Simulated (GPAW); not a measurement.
# PbS (Pm-3m) in GPAW: further runs, part 2 of 2

GPAW 26.7.0. The steps go on from the part before.

**3. Equation of state, PBEsol**

File run.py:

```python
from ase import Atoms
from ase.eos import EquationOfState
from ase.io import Trajectory
from ase.units import GPa
from gpaw import GPAW, PW, setup_paths

setup_paths.insert(0, '.')

atoms = Atoms(['Pb', 'S'],
              cell=[[3.653659, 0.0, 0.0],
                    [0.0, 3.653659, 0.0],
                    [0.0, 0.0, 3.653659]],
              scaled_positions=[[0.0, 0.0, 0.0],
                                [0.5, 0.5, 0.5]],
              pbc=True)

traj = Trajectory('eos.traj', 'w')
volumes, energies = [], []
for x in [0.94, 0.96, 0.98, 1.0, 1.02, 1.04, 1.06]:
    a = atoms.copy()
    a.set_cell(atoms.cell * x**(1 / 3), scale_atoms=True)
    calc = GPAW(mode=PW(600),
                xc='PBEsol',
                kpts={'size': (7, 7, 7), 'gamma': True},
                occupations={'name': 'fermi-dirac', 'width': 0.05},
                nbands=19,
                convergence={'density': 1e-05, 'energy': 1e-05},
                maxiter=150,
                txt=f'eos-{x:.2f}.txt')
    a.calc = calc
    energies.append(a.get_potential_energy(force_consistent=True))
    volumes.append(a.get_volume())
    p = -a.get_stress()[:3].mean() / GPa
    calc.write(f'eos-{x:.2f}.gpw')
    traj.write(a)
    print(f'{x:.2f} {volumes[-1]:10.4f} A^3 {energies[-1]:14.6f} eV {p:9.3f} GPa', flush=True)

v0, e0, B = EquationOfState(volumes, energies, eos='birchmurnaghan').fit()
print(f'V0 = {v0:.4f} A^3, E0 = {e0:.6f} eV, B0 = {B / GPa:.2f} GPa')
```

Potentials or basis: PAW data sets generated in the run's folder for this functional, pw.

Run with:

```console
$ gpaw-setup -f PBEsol Pb S
$ OMP_NUM_THREADS=1 python run.py
```

Output:

```text
__  _  _
 | _ |_)|_||  |
 |__||  | ||/\| - 26.7.0

Input parameters:
  mode=PW(ecut=600.0),
  convergence={'density': 1e-05, 'energy': 1e-05},
  kpts=MonkhorstPack(size=(7, 7, 7), gamma=True),
  maxiter=150,
  nbands=19,
  occupations=Occupations(name='fermi-dirac', width=0.05),
  xc=XC(name='PBEsol')

Diagonalizing LCAO Hamiltonian
Converting LCAO to pw mode
   .--------.
  /|        |
 * |        |
 | |  S     |
 | .--------.
 |/        /
 Pb-------*

Atoms  # Å, Bohr magnetons
|   | symbol |        x |        y |        z |    initial magnetic moments |
|---|--------|----------|----------|----------|-----------------------------|
| 0 |     Pb | 0.000000 | 0.000000 | 0.000000 | ( 0.0000,  0.0000,  0.0000) |
| 1 |      S | 1.789537 | 1.789537 | 1.789537 | ( 0.0000,  0.0000,  0.0000) |

Unit cell  # Å
| periodic |        x |        y |        z |  lengths |    angles |
|----------|----------|----------|----------|----------|-----------|
|      yes | 3.579074 | 0.000000 | 0.000000 | 3.579074 | 90.000000 |
|      yes | 0.000000 | 3.579074 | 0.000000 | 3.579074 | 90.000000 |
|      yes | 0.000000 | 0.000000 | 3.579074 | 3.579074 | 90.000000 |

Number of symmetries: 48
Symmetry operations  # r_c * U_cc + t_c -> r_c
|    | kind |            matrix            |
|----|------|------------------------------|
|  0 |  E   |  1, 0, 0,  0, 1, 0,  0, 0, 1 |
|  1 |  σ   |  1, 0, 0,  0, 1, 0,  0, 0,-1 |
|  2 |  σ   |  1, 0, 0,  0, 0, 1,  0, 1, 0 |
|  3 |  C4  |  1, 0, 0,  0, 0, 1,  0,-1, 0 |
|  4 |  C4  |  1, 0, 0,  0, 0,-1,  0, 1, 0 |
|  5 |  σ   |  1, 0, 0,  0, 0,-1,  0,-1, 0 |
|  6 |  σ   |  1, 0, 0,  0,-1, 0,  0, 0, 1 |
|  7 |  C2  |  1, 0, 0,  0,-1, 0,  0, 0,-1 |
|  8 |  σ   |  0, 1, 0,  1, 0, 0,  0, 0, 1 |
|  9 |  C2  |  0, 1, 0,  1, 0, 0,  0, 0,-1 |
| 10 |  C3  |  0, 1, 0,  0, 0, 1,  1, 0, 0 |
| 11 |  S6  |  0, 1, 0,  0, 0, 1, -1, 0, 0 |
| 12 |  S6  |  0, 1, 0,  0, 0,-1,  1, 0, 0 |
| 13 |  C3  |  0, 1, 0,  0, 0,-1, -1, 0, 0 |
| 14 |  C4  |  0, 1, 0, -1, 0, 0,  0, 0, 1 |
| 15 |  S4  |  0, 1, 0, -1, 0, 0,  0, 0,-1 |
| 16 |  C3  |  0, 0, 1,  1, 0, 0,  0, 1, 0 |
| 17 |  S6  |  0, 0, 1,  1, 0, 0,  0,-1, 0 |
| 18 |  σ   |  0, 0, 1,  0, 1, 0,  1, 0, 0 |
| 19 |  C4  |  0, 0, 1,  0, 1, 0, -1, 0, 0 |
| 20 |  C2  |  0, 0, 1,  0,-1, 0,  1, 0, 0 |
| 21 |  S4  |  0, 0, 1,  0,-1, 0, -1, 0, 0 |
| 22 |  S6  |  0, 0, 1, -1, 0, 0,  0, 1, 0 |
| 23 |  C3  |  0, 0, 1, -1, 0, 0,  0,-1, 0 |
| 24 |  S6  |  0, 0,-1,  1, 0, 0,  0, 1, 0 |
| 25 |  C3  |  0, 0,-1,  1, 0, 0,  0,-1, 0 |
| 26 |  C4  |  0, 0,-1,  0, 1, 0,  1, 0, 0 |
| 27 |  σ   |  0, 0,-1,  0, 1, 0, -1, 0, 0 |
| 28 |  S4  |  0, 0,-1,  0,-1, 0,  1, 0, 0 |
| 29 |  C2  |  0, 0,-1,  0,-1, 0, -1, 0, 0 |
| 30 |  C3  |  0, 0,-1, -1, 0, 0,  0, 1, 0 |
| 31 |  S6  |  0, 0,-1, -1, 0, 0,  0,-1, 0 |
| 32 |  C4  |  0,-1, 0,  1, 0, 0,  0, 0, 1 |
| 33 |  S4  |  0,-1, 0,  1, 0, 0,  0, 0,-1 |
| 34 |  S6  |  0,-1, 0,  0, 0, 1,  1, 0, 0 |
| 35 |  C3  |  0,-1, 0,  0, 0, 1, -1, 0, 0 |
| 36 |  C3  |  0,-1, 0,  0, 0,-1,  1, 0, 0 |
| 37 |  S6  |  0,-1, 0,  0, 0,-1, -1, 0, 0 |
| 38 |  σ   |  0,-1, 0, -1, 0, 0,  0, 0, 1 |
| 39 |  C2  |  0,-1, 0, -1, 0, 0,  0, 0,-1 |
| 40 |  σ   | -1, 0, 0,  0, 1, 0,  0, 0, 1 |
| 41 |  C2  | -1, 0, 0,  0, 1, 0,  0, 0,-1 |
| 42 |  C2  | -1, 0, 0,  0, 0, 1,  0, 1, 0 |
| 43 |  S4  | -1, 0, 0,  0, 0, 1,  0,-1, 0 |
| 44 |  S4  | -1, 0, 0,  0, 0,-1,  0, 1, 0 |
| 45 |  C2  | -1, 0, 0,  0, 0,-1,  0,-1, 0 |
| 46 |  C2  | -1, 0, 0,  0,-1, 0,  0, 0, 1 |
| 47 |  i   | -1, 0, 0,  0,-1, 0,  0, 0,-1 |

BZ-sampling:
  Number of BZ points: 343
  Number of IBZ points: 20

  Monkhorst-Pack size: [7, 7, 7]
  Monkhorst-Pack shift: [0, 0, 0]

K-points  # in reciprocal-cell coordinates
|     |                                coordinates |     weight |
|-----|--------------------------------------------|------------|
|   0 | (  0.00000000,   0.00000000,   0.00000000) | 0.00291545 |
|   1 | (  0.14285714,   0.00000000,   0.00000000) | 0.01749271 |
|   2 | (  0.14285714,   0.14285714,   0.00000000) | 0.03498542 |
|   3 | (  0.14285714,   0.14285714,   0.14285714) | 0.02332362 |
|   4 | (  0.28571429,   0.00000000,   0.00000000) | 0.01749271 |
|   5 | (  0.28571429,   0.14285714,   0.00000000) | 0.06997085 |
|   6 | (  0.28571429,   0.14285714,   0.14285714) | 0.06997085 |
|   7 | (  0.28571429,   0.28571429,   0.00000000) | 0.03498542 |
|   8 | (  0.28571429,   0.28571429,   0.14285714) | 0.06997085 |
|   9 | (  0.28571429,   0.28571429,   0.28571429) | 0.02332362 |
| ... |                                            |            |
|  19 | (  0.42857143,   0.42857143,   0.42857143) | 0.02332362 |

Plane wave coefficients: 1551
Cutoff: 600.0 eV

Spin-components: 1 (collinear spins)
Bands:           19
Projectors:      11
Spin-degeneracy: 2
Datatype:        complex128

Parallelization:
  kpt:    1
  domain: 1
  band:   1

Density:
  Valence electrons: 20.0
  Components: 1
  Grid points: [21 21 21]
  Charge: 0.0  # |e|

Potential:
  Grid points: [21 21 21]

species:
  Pb:
    name:    Lead
    Z:       82.0
    valence: 14
    core:    68
    charge:  0.0  # [|e|]
    compensation charges:
      type: gauss
      rc: 0.38  # [Å]
      lmax: 2
    cutoffs:
      filter: 2.36  # [Å]
      core: 2.43  # [Å]
    projectors
    | kind |    occ | energy [eV] | rcut [Å] |
    |------|--------|-------------|----------|
    |   6s |  2.000 |     -12.024 |    1.259 |
    |   6p |  2.000 |      -3.525 |    1.275 |
    |   5d | 10.000 |     -21.194 |    1.217 |
    |    s |        |      15.187 |    1.259 |
    |    p |        |      23.686 |    1.275 |
    |    d |        |       6.017 |    1.217 |

    Using partial waves for Pb as LCAO basis

  S:
    name:    Sulfur
    Z:       16.0
    valence: 6
    core:    10
    charge:  0.0  # [|e|]
    compensation charges:
      type: gauss
      rc: 0.24  # [Å]
      lmax: 2
    cutoffs:
      filter: 1.77  # [Å]
      core: 1.66  # [Å]
    projectors
    | kind |    occ | energy [eV] | rcut [Å] |
    |------|--------|-------------|----------|
    |   3s |  2.000 |     -17.192 |    0.974 |
    |   3p |  4.000 |      -6.978 |    0.979 |
    |    s |        |      10.020 |    0.974 |
    |    p |        |      20.234 |    0.979 |
    |    d |        |       0.000 |    0.900 |

    Using partial waves for S as LCAO basis

Reference energy: -577963.193590  # eV

eigensolver:
  PPCG
  Converge bands: occupied
  niter=2

density mixing:
  MSR1-Mixer
  Pratt-step length: 0.05
  Maximum mixing coefficient: 0.75
  Old densities: 10
  SVD Regularization: 0.005
  Good broyden scale: 1.0
  Trust region scale: 1.0
  Backstep threshold: 4.0
  History deletion threshold: 6.0
  Fourier metric: weight=20.0, sigma=0.015

occupation numbers:
  Fermi-Dirac:
    width: 0.0500  # eV

poisson solver:
  ecut: 4800.0  # eV

xc functional:
  name: PBEsol with 2 nearest neighbor stencil

convergence criteria:
- Maximum integral of absolute [dens]ity change: 1e-05 electrons / valence electron
- Maximum [total energy] change in last 3 cyles: 1e-05 eV / valence electron
- Maximum integral of absolute [eigenst]ate change: 4e-08 eV^2 / valence electron
maximum number of iterations: 150

SCF iterations
|iter     | |      energy | eigst |  dens |
|---------|-|-------------|-------|-------|
|iter:   1| |   -9.751256 | -0.09 |       |
|iter:   2| |   -9.625801 | -1.93 | -1.17 |
|iter:   3| |   -9.249114 | -1.63 | -1.22 |
|iter:   4| |   -9.240389 | -3.55 | -1.88 |
|iter:   5| |   -9.239657 | -4.26 | -2.21 |
|iter:   6| |   -9.239668 | -5.63 | -3.27 |
|iter:   7| |   -9.239672c| -6.38 | -3.68 |
|iter:   8| |   -9.239671c| -7.86c| -4.53 |
|iter:   9| |   -9.239671c| -7.63c| -5.09c|

Converged in 9 steps
Energy contributions relative to reference atoms: (reference = -577963.193590)

Energy contributions:
  Kinetic:          14.599959
  Coulomb:         -14.670470
  Zero:              0.025653
  External:          0.000000
  Xc:               -9.190757
  Entropy:          -0.008111
  Spinorbit:         0.000000
  ----------------------------
  Free energy:      -9.243727
  Extrapolated:     -9.239671

dipole moment: (-15.132642, -15.132642, -15.132642)  # |e|*Ang

Fermi level: 7.093
Eigenvalues  # (at kpt = [0.000, 0.000, 0.000])
| band index |      eig [eV] | occ [0-2] |
|------------|---------------|-----------|
|          0 |        -9.629 |     2.000 |
|        ... |               |           |
|          2 |        -9.382 |     2.000 |
|          3 |        -9.382 |     2.000 |
|          4 |        -9.382 |     2.000 |
|          5 |        -6.432 |     2.000 |
|          6 |         0.668 |     2.000 |
|          7 |         5.371 |     2.000 |
|          8 |         5.371 |     2.000 |
|          9 |         5.371 |     2.000 |
|         10 |        12.453 |     0.000 |
|         11 |        12.453 |     0.000 |
|         12 |        14.100 |     0.000 |
|         13 |        14.100 |     0.000 |
|         14 |        14.100 |     0.000 |
|         15 |        19.915 |     0.000 |
|         16 |        19.915 |     0.000 |
|         17 |        19.915 |     0.000 |
|         18 |        20.795 |     0.000 |

No gap
No difference between direct/indirect transitions

Stress tensor  # eV/Ang^3
|         x |         y |        z |
|-----------|-----------|----------|
|  0.003871 | -0.000000 | 0.000000 |
| -0.000000 |  0.003871 | 0.000000 |
|  0.000000 |  0.000000 | 0.003871 |

# Writing to eos-0.94.gpw (mode='')
```

Hardware: 1 thread of Arm Neoverse V2, shared host.

Results:

```
Equilibrium volume : 22.67 Å³/atom (rough: see the caveat)
Bulk modulus       : 60 GPa (rough)
```

Energy against volume, from the lowest point:
```
volume (Å³/atom)  energy (meV/atom)
          22.924               0.00
          23.411               3.67
          23.899              10.79
          24.387              20.85
          24.874              33.52
          25.362              48.55
          25.850              65.89
```

Caveat: the minimum lies near or beyond the end of the volumes run.

**4. Band structure, r2SCAN**

File run.py:

```python
from ase import Atoms
from ase.dft.bandgap import bandgap
from ase.io import write
from ase.units import GPa
from gpaw import GPAW, PW

atoms = Atoms(['Pb', 'S'],
              cell=[[3.653659, 0.0, 0.0],
                    [0.0, 3.653659, 0.0],
                    [0.0, 0.0, 3.653659]],
              scaled_positions=[[0.0, 0.0, 0.0],
                                [0.5, 0.5, 0.5]],
              pbc=True)

calc = GPAW(mode=PW(600),
            xc='MGGA_X_R2SCAN+MGGA_C_R2SCAN',
            kpts={'size': (7, 7, 7), 'gamma': True},
            occupations={'name': 'fermi-dirac', 'width': 0.05},
            nbands=19,
            convergence={'density': 1e-05, 'energy': 1e-05},
            maxiter=150,
            txt='gpaw.txt')
atoms.calc = calc
energy = atoms.get_potential_energy()
forces = atoms.get_forces()
stress = atoms.get_stress()
calc.write('gs.gpw')
write('result.traj', atoms)
print(f'Energy: {energy:.6f} eV')
print('Forces (eV/A):')
print(forces.round(4))
print('Stress (GPa):', (stress / GPa).round(3))
print('Fermi level:', round(calc.get_fermi_level(), 4), 'eV')
print(f'Gap: {bandgap(calc)[0]:.4f} eV, direct: {bandgap(calc, direct=True)[0]:.4f} eV')

path = atoms.cell.bandpath('GXMGRX,MR', npoints=60, eps=1e-4)
bs_calc = calc.fixed_density(kpts=path, symmetry='off', nbands=30,
                             convergence={'bands': 'CBM+6.0', 'eigenstates': 1e-6}, txt='bands.txt')
bs = bs_calc.band_structure()
bs.write('bs.json')
print(f'Gap on the path: {bandgap(bs_calc)[0]:.4f} eV')
```

Potentials or basis: GPAW PAW data sets (gpaw-data 1.2.1), pw.

Run with:

```console
$ OMP_NUM_THREADS=1 python run.py
```

Hardware: 1 thread of Arm Neoverse V2, shared host.

Results (log left out):

- Free energy: -29.2527 eV
- Pressure: -0.9 GPa
- Band gap along the path: none (metal or under the smearing width)

Levels at the corners of the path, in eV from the Fermi level:
| point | band 6 | band 7 | band 8 | band 9 | band 10 | band 11 | band 12 | band 13 |
| --- | --- | --- | --- | --- | --- | --- | --- | --- |
| Γ | -13.68 | -6.82 | -1.70 | -1.70 | -1.70 | 5.95 | 5.95 | 6.86 |
| X | -12.39 | -9.21 | -0.55 | -0.55 | -0.11 | 0.61 | 4.14 | 4.14 |
| M | -11.61 | -7.39 | -4.56 | -4.56 | -0.35 | 4.50 | 4.50 | 6.15 |
| Γ | -13.68 | -6.82 | -1.70 | -1.70 | -1.70 | 5.95 | 5.95 | 6.86 |
| R | -11.37 | -6.09 | -2.50 | -2.50 | -2.50 | -0.31 | -0.31 | -0.31 |
| X | -12.39 | -9.21 | -0.55 | -0.55 | -0.11 | 0.61 | 4.14 | 4.14 |
| M | -11.61 | -7.39 | -4.56 | -4.56 | -0.35 | 4.50 | 4.50 | 6.15 |
| R | -11.37 | -6.09 | -2.50 | -2.50 | -2.50 | -0.31 | -0.31 | -0.31 |

Caveat: the PAW data sets were made with another functional, which shifts forces and pressure a little; spin-orbit coupling is left out, which moves the levels of the heavy elements.

**5. The runs side by side**

| task | level | potentials or basis | band path | band points | pressure (GPa) |
| --- | --- | --- | --- | --- | --- |
| band structure | PBEsol | PAW data sets generated in the run's folder for this functional, pw | GXMGRX,MR | 60 | -3.8 |
| equation of state | PBEsol | PAW data sets generated in the run's folder for this functional, pw | - | - | - |
| band structure | r2SCAN | GPAW PAW data sets (gpaw-data 1.2.1), pw | GXMGRX,MR | 60 | -0.9 |

Alike in all rows: no spin polarisation; cell as given; k mesh 7 × 7 × 7; cutoff (eV) 600; smearing fermi-dirac 0.05 eV.

Caveats: spin-orbit coupling is left out, which moves the levels of the heavy elements (some runs); the minimum lies near or beyond the end of the volumes run (some runs); the PAW data sets were made with another functional, which shifts forces and pressure a little (some runs).

Total energies depend on the potentials used, so only differences within one code and one set of settings carry meaning.
